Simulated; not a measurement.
**Relaxing YRh**

These are results of an electronic-structure code, DFT PBEsol, scalar-relativistic, plane waves, PAW, not measurements. (420 eV cutoff, 12×12×12 k-mesh, Gaussian smearing of 0.10 eV, no spin polarisation)

What was changed in InRh: In → Y on all its sites, cell and atoms relaxed.

Command:

```bash
dft run input.yaml --threads 1 --pin off --max-ram 2560MiB --backend cpu --events-out ev --progress --plain --runs-dir out
```

Input:

```yaml
crystal:
  lattice:
    - [3.3777213935, 0.0, 0.0]
    - [0.0, 3.3777213935, 0.0]
    - [0.0, 0.0, 3.3777213935]
  atoms:
    - { symbol: "Y", position: [0.5, 0.5, 0.5] }
    - { symbol: Rh, position: [0.0, 0.0, 0.0] }
basis:
  ecutwfc: 420
kpoints:
  mp_grid: { grid: [12, 12, 12] }
hamiltonian:
  xc: pbesol
scf:
  occupations: { method: gaussian, width: 0.1 }
output:
  forces: true
  stress: true
  eigenvalues: true
relax:
  adjacent_minimum: "off"
  f_tol: 0.01
  max_steps: 60
  cell: { stress_tol: 0.1 }
```

F is the free energy. Steps run on the plane waves of an earlier cell, but the last one, and at times one on the way, on a freshly chosen basis, so a repeated geometry can differ a little in energy.

Steps:

```csv
step,F − F(1) (eV),largest force component (eV/Å),V (Å³/atom),P (GPa)
1,0.0000,0.000,19.268,0.63
2,0.0007,0.000,19.531,-1.01
3,-0.0003,0.000,19.368,-0.01
4,-0.0004,0.000,19.368,-0.01
```

Relaxed structure:

```
CELL_PARAMETERS angstrom
3.38355 0.00000 0.00000
0.00000 3.38355 0.00000
0.00000 0.00000 3.38355
ATOMIC_POSITIONS crystal
Y 0.50000 0.50000 0.50000
Rh 0.00000 0.00000 0.00000
```

It takes space group Pm-3m (No. 221, cubic). The conventional cell has a = 3.384 Å, b = 3.384 Å, c = 3.384 Å, α = 90.00°, β = 90.00°, γ = 90.00°. Around Y (site symmetry m-3m) lie 8 Rh at 2.93 Å. Rh (site symmetry m-3m) is surrounded by 8 Y at 2.93 Å.

The run converged. It took 9.1 s on 1 thread of Intel(R) Xeon(R) Platinum 8488C (Sapphire Rapids), with other jobs on the host, peak memory 0.43 GiB.